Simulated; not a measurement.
# AgBr (Fm-3m): convergence with basis error

Aim: find how far basis error must go before the results for AgBr settle, at PBE. This setting moves, with any that are tied to it; all else stays.

Program: an electronic-structure code. These are calculated values, not measurements. Logs are shortened: lines on timing, memory, paths and dates and some standing lists are left out, and cuts for length are marked.

### 1 The crystal as given

Symmetry: Fm-3m, No. 225, cubic system. Conventional cell: a = 5.740 Å, b = 5.740 Å, c = 5.740 Å, α = 90.00°, β = 90.00°, γ = 90.00°. Around Ag (site symmetry m-3m) lie 6 Br at 2.87 Å. Around Br (site symmetry m-3m) lie 6 Ag at 2.87 Å.

### 2 With basis error 0.03 eV/atom

Input file input.yaml:

```yaml
crystal:
  lattice:
    - [0.0, 2.87015, 2.87015]
    - [2.87015, 0.0, 2.87015]
    - [2.87015, 2.87015, 0.0]
  atoms:
    - { symbol: Ag, position: [0.0, 0.0, 0.0] }
    - { symbol: Br, position: [0.5, 0.5, 0.5] }
kpoints:
  mp_grid: { grid: [8, 8, 8] }
scf:
  occupations: { method: fermi_dirac, width: 0.05 }
hamiltonian:
  xc: pbe
  pseudopotentials: { kind: all_electron, lapw: { basis_error: 0.03 } }
output:
  forces: true
  stress: true
  eigenvalues: true
```

Potentials or basis: all-electron LAPW, scalar-relativistic.

Started as:

```console
$ dft run input.yaml --threads 1 --pin off --max-ram 3072MiB --backend cpu --events-out ev --progress --plain --runs-dir out
```

The log of the run:

```text
Warning: RAYON_NUM_THREADS=1 ignored (pool sized by the plan → 1); use --threads N
LAPW: plane waves up to 5.936 Å⁻¹, error target 3.0e-2 eV per atom; small_component_spin mean_spin; Br in spheres of 1.324 Å, 25 of its electrons in bands, Dirac shells []; Ag in spheres of 1.546 Å, 19 of its electrons in bands, Dirac shells [] (how accurate: hamiltonian.pseudopotentials.lapw.basis_error, Limitations)
Engine: dft, aarch64-unknown-linux-gnu
Pseudopotentials: kind: all_electron
Pseudopotential: Ag, LAPW, valence charge 19, lapw/all_electron/scalar/gaussian/Ag, Koelling and Harmon's equation, gaussian nucleus
Pseudopotential: Br, LAPW, valence charge 25, lapw/all_electron/scalar/gaussian/Br, Koelling and Harmon's equation, gaussian nucleus
Functional definition: PBE
  parameter kappa = 0.804
  parameter beta = 0.06672455060314922
  exchange = pbe_x(kappa = kappa, mu = beta*pi^2/3)
  correlation = pbe_c(beta = beta)
Crystal: 2 atoms, lattice volume = 47.287 Å³
Basis set: ecut = 134.23378490543186 eV, 169 PW (Γ), exchange–correlation at level 2
Bands: 27, of which v1, the nominal top of the filled ones, is band 22 counted from 1 (21 counted from 0)
Symmetry: 48 space group operations
Space group: Fm-3m (ITA 225), of the structure as read, at distance tolerance 3.6e-5 Å
k-points: 29 of 512
Non-local potential: Ag, projectors of the file, none
Non-local potential: Br, projectors of the file, none
Initial density: superposition of atomic densities (chi_scale 0.1, normalization cell, long waves kept (reshape's long-wave potential 0.00 eV rms))
Initial wavefunctions: plane waves of lowest kinetic energy (no species holds an atomic orbital)
Functional: x = pbe(κ = 0.804, μ = 0.2195149727645171), c = pbe(β = 0.06672455060314922)
iter 1 solved again at ethr=5.10e-4 eV; its pass at ethr=1.00e-1 eV (dr2=2.24e-1 eV) is discarded
SCF iter   1: F=—  HF=-215582.168192 eV  |F-HF|=—  |Δ(HF+E_count)|=         —  Δρ=1.50e-2  dr2=2.25e-1  ethr=5.10e-4  ⟨swp⟩=2.5  Hψ=5018  notcnv=0
preconditioner: auto → none  [insulator: Δε(μ)=0.575 eV  Ē_g=11.330 eV  σ=0.050 eV  W_gap=0.99  n_scr=14 (ndim 8)  ℏωp=22.9 eV  f_vac=0.104  D(μ)=0.00/eV (n_scr^D=0)  ε∞_Penn≈5.1]
iter 2 solved again at ethr=5.39e-6 eV; its pass at ethr=5.10e-4 eV (dr2=2.37e-3 eV) is discarded
SCF iter   2: F=—  HF=-215582.074483 eV  |F-HF|=—  |Δ(HF+E_count)|=   9.37e-2  Δρ=2.88e-3  dr2=2.37e-3  ethr=5.39e-6  ⟨swp⟩=2.0  Hψ=4008  notcnv=0
SCF iter   3: F=—  HF=-215582.052957 eV  |F-HF|=—  |Δ(HF+E_count)|=   2.15e-2  Δρ=2.41e-3  dr2=4.00e-3  ethr=5.39e-6  ⟨swp⟩=3.0  Hψ=2509  notcnv=0
SCF iter   4: F=—  HF=-215582.052794 eV  |F-HF|=—  |Δ(HF+E_count)|=   1.62e-4  Δρ=8.52e-4  dr2=4.34e-4  ethr=5.39e-6  ⟨swp⟩=2.0  Hψ=2266  notcnv=0
SCF iter   5: F=—  HF=-215582.052955 eV  |F-HF|=—  |Δ(HF+E_count)|=   1.61e-4  Δρ=1.56e-4  dr2=8.25e-6  ethr=9.86e-7  ⟨swp⟩=2.1  Hψ=2266  notcnv=0
SCF iter   6: F=—  HF=-215582.052962 eV  |F-HF|=—  |Δ(HF+E_count)|=   7.25e-6  Δρ=4.13e-5  dr2=7.96e-7  ethr=1.88e-8  ⟨swp⟩=3.0  Hψ=2337  notcnv=0
SCF iter   7: F=-215582.052963 eV  HF=-215582.052963 eV  |F-HF|=1.79e-8  |Δ(HF+E_count)|=   1.17e-6  Δρ=3.99e-6  dr2=8.00e-9  ethr=1.81e-9  ⟨swp⟩=3.0  Hψ=2389  notcnv=0
SCF 1 converged in 7 iterations: F = -215582.052963 eV  dr2 = 8.00e-9
SCF converged after 7 iterations
Free energy (F): -215582.052963 eV
Harris-Foulkes:  -215582.052963 eV  (|F-HF|=1.79e-8)
Internal energy: -215582.052947 eV  (E = F + TS)
E sigma→0 (E₀):  -215582.052955 eV
Entropy (-TS):   -0.000016 eV (-0.008 meV/atom)
Fermi energy:    10.478677 eV
--- Per-component energies (eV) ---
  E_band       = -2206.299740
  E_kinetic    = 223956.572011
  E_xc         = -6578.783459
  E_electrostatic = -432959.841499  (all electrons and nuclei)
  E_smearing   = -0.000016  (= −TS)
  E_closure    = 0.000000  (closes the sum)
  E_atoms      = -215577.112466  (free atoms, spherical and without spin; not in F)
  Σ components = -215582.052963   (vs F -215582.052963, Δ=0.00e0)
  Basis errors (estimates in eV, not in F): energy 1.0e-2 per atom: plane waves 1.0e-2 (5.5e-3 summed), levels above the bands 4.5e-93, relativity 1.9e-6, radial functions 2.1e-4, core shells 6.8e-8; eigenvalues (radial functions only) 6.5e-4; not estimated: angular momenta, meshes, grids; target (lapw.basis_error) 3.0e-2; muffin-tin radii Br 1.324 Å, Ag 1.546 Å
--- Forces (eV/Å), atoms counted from 1 ---
  atom   1  Ag    -0.00000000     0.00000000     0.00000000
  atom   2  Br     0.00000000    -0.00000000    -0.00000000
  max |Σ_I F_I| component: 6.38e-30 eV/Å
--- Stress (GPa, compression-positive) ---
        2.408428      -0.000000      -0.000000
       -0.000000       2.408428      -0.000000
       -0.000000      -0.000000       2.408428
  P = ⅓ Tr σ = 2.4084 GPa (24.084 kbar)
--- Band table (eV; the first three rows and the last of 29) ---
  k-point 0: bands = ["-221.8591", "-157.2746", "-157.2746", "-157.2746", "-80.0331", "-50.5682", "-50.5682", "-50.5674", "-50.5674", "-50.5674", "-43.5617", "-43.5617", "-43.5617", "-5.0166", "7.2710", "7.2710", "7.2710", "7.2711", "7.2711", "8.1330", "8.1330", "8.1330", "10.7415", "19.9943", "19.9943", "19.9943", "21.2073"]
  k-point 1: bands = ["-221.8591", "-157.2746", "-157.2746", "-157.2746", "-80.0331", "-50.5682", "-50.5682", "-50.5673", "-50.5673", "-50.5673", "-43.5620", "-43.5618", "-43.5618", "-4.9558", "6.8712", "6.8712", "6.9170", "7.3141", "7.3141", "7.7877", "8.6023", "8.6023", "11.5891", "18.6494", "19.6254", "19.6254", "21.0207"]
  k-point 2: bands = ["-221.8591", "-157.2746", "-157.2746", "-157.2746", "-80.0331", "-50.5682", "-50.5682", "-50.5673", "-50.5673", "-50.5673", "-43.5626", "-43.5618", "-43.5618", "-4.8023", "5.9140", "6.3560", "6.3560", "7.4208", "7.4208", "7.7567", "9.2989", "9.2989", "12.9470", "17.2283", "18.3077", "18.3077", "21.2226"]
  k-point 28: bands = ["-221.8591", "-157.2746", "-157.2746", "-157.2746", "-80.0330", "-50.5682", "-50.5682", "-50.5673", "-50.5673", "-50.5671", "-43.5629", "-43.5629", "-43.5624", "-4.5061", "5.8615", "6.1164", "6.1164", "7.6825", "7.6940", "7.7790", "7.7790", "8.5374", "13.8568", "17.2168", "17.7452", "17.7452", "22.9133"]
```

Wall time 3.8 s (1 thread of Arm Neoverse V1, shared host); peak memory 0.22 GiB.

Results:

```yaml
Free_energy: -215582.0530 eV
Pressure: 2.4 GPa
Band_gap_on_the_k_mesh: 0.67 eV, indirect (least direct gap 2.61 eV)
```

### 3 With basis error 0.01 eV/atom

Changes to input.yaml since step 2:

```diff
@@ -14,3 +14,3 @@
   xc: pbe
-  pseudopotentials: { kind: all_electron, lapw: { basis_error: 0.03 } }
+  pseudopotentials: { kind: all_electron, lapw: { basis_error: 0.01 } }
 output:
```

Potentials or basis: all-electron LAPW, scalar-relativistic.

Started as:

```console
$ dft run input.yaml --threads 1 --pin off --max-ram 3072MiB --backend cpu --events-out ev --progress --plain --runs-dir out
```

Run time: 4.5 s. Hardware: 1 thread of Arm Neoverse V1, shared host; peak memory 0.24 GiB.

What came out:

| Item | Value |
| --- | --- |
| Free energy | -215582.0645 eV |
| Pressure | 2.4 GPa |
| Band gap on the k mesh | 0.67 eV, indirect (least direct gap 2.61 eV) |

### 4 With basis error 0.003 eV/atom

Changes to input.yaml since step 3:

```diff
@@ -14,3 +14,3 @@
   xc: pbe
-  pseudopotentials: { kind: all_electron, lapw: { basis_error: 0.01 } }
+  pseudopotentials: { kind: all_electron, lapw: { basis_error: 0.003 } }
 output:
```

Started as:

```console
$ dft run input.yaml --threads 1 --pin off --max-ram 3072MiB --backend cpu --events-out ev --progress --plain --runs-dir out
```

It took 5.7 s on 1 thread of Arm Neoverse V1, shared host; peak memory 0.26 GiB.

What came out:

| Quantity | Value |
| --- | --- |
| Free energy | -215582.0684 eV |
| Pressure | 2.3 GPa |
| Band gap on the k mesh | 0.67 eV, indirect (least direct gap 2.61 eV) |

### 5 With basis error 0.001 eV/atom

Changes to input.yaml since step 4:

```diff
@@ -14,3 +14,3 @@
   xc: pbe
-  pseudopotentials: { kind: all_electron, lapw: { basis_error: 0.003 } }
+  pseudopotentials: { kind: all_electron, lapw: { basis_error: 0.001 } }
 output:
```

Started as:

```console
$ dft run input.yaml --threads 1 --pin off --max-ram 3072MiB --backend cpu --events-out ev --progress --plain --runs-dir out
```

It took 7 s on 1 thread of Arm Neoverse V1, shared host; peak memory 0.29 GiB.

What came out:

```yaml
Free_energy: -215582.0695 eV
Pressure: 2.3 GPa
Band_gap_on_the_k_mesh: 0.67 eV, indirect (least direct gap 2.61 eV)
```

### 6 With basis error 0.0003 eV/atom

Changes to input.yaml since step 5:

```diff
@@ -14,3 +14,3 @@
   xc: pbe
-  pseudopotentials: { kind: all_electron, lapw: { basis_error: 0.001 } }
+  pseudopotentials: { kind: all_electron, lapw: { basis_error: 0.0003 } }
 output:
```

Potentials or basis: all-electron LAPW, scalar-relativistic.

Started as:

```console
$ dft run input.yaml --threads 1 --pin off --max-ram 3072MiB --backend cpu --events-out ev --progress --plain --runs-dir out
```

Run time: 9.4 s. Hardware: 1 thread of Arm Neoverse V1, shared host; peak memory 0.32 GiB.

The run converged. Its results:

- Free energy: -215582.0699 eV
- Pressure: 2.3 GPa
- Band gap on the k mesh: 0.67 eV, indirect (least direct gap 2.61 eV)

### 7 With basis error 0.0001 eV/atom

Changes to input.yaml since step 6:

```diff
@@ -14,3 +14,3 @@
   xc: pbe
-  pseudopotentials: { kind: all_electron, lapw: { basis_error: 0.0003 } }
+  pseudopotentials: { kind: all_electron, lapw: { basis_error: 0.0001 } }
 output:
```

Started as:

```console
$ dft run input.yaml --threads 1 --pin off --max-ram 3072MiB --backend cpu --events-out ev --progress --plain --runs-dir out
```

It took 13 s on 1 thread of Arm Neoverse V1, shared host; peak memory 0.35 GiB.

It converged, with:

```
Free energy            : -215582.0700 eV
Pressure               : 2.3 GPa
Band gap on the k mesh : 0.67 eV, indirect (least direct gap 2.61 eV)
```

### 8 The series at a glance

| basis error | energy less the tightest run, at zero smearing (meV/atom) | pressure (GPa) | SCF cycles | CPU time (s) | peak memory (GiB) |
| --- | --- | --- | --- | --- | --- |
| 0.03 eV/atom | 8.52 | 2.41 | 7 | 3.8 | 0.22 |
| 0.01 eV/atom | 2.74 | 2.35 | 7 | 4.5 | 0.24 |
| 0.003 eV/atom | 0.80 | 2.33 | 7 | 5.7 | 0.26 |
| 0.001 eV/atom | 0.25 | 2.32 | 7 | 7 | 0.29 |
| 0.0003 eV/atom | 0.06 | 2.32 | 7 | 9.4 | 0.32 |
| 0.0001 eV/atom | 0.00 | 2.32 | 7 | 13 | 0.35 |

Against the tightest run, the energy stays within 1 meV/atom from 0.003 eV/atom on; the pressure stays within 0.1 GPa from 0.03 eV/atom on. The tightest run that finished is the yardstick and may itself not be fully converged.
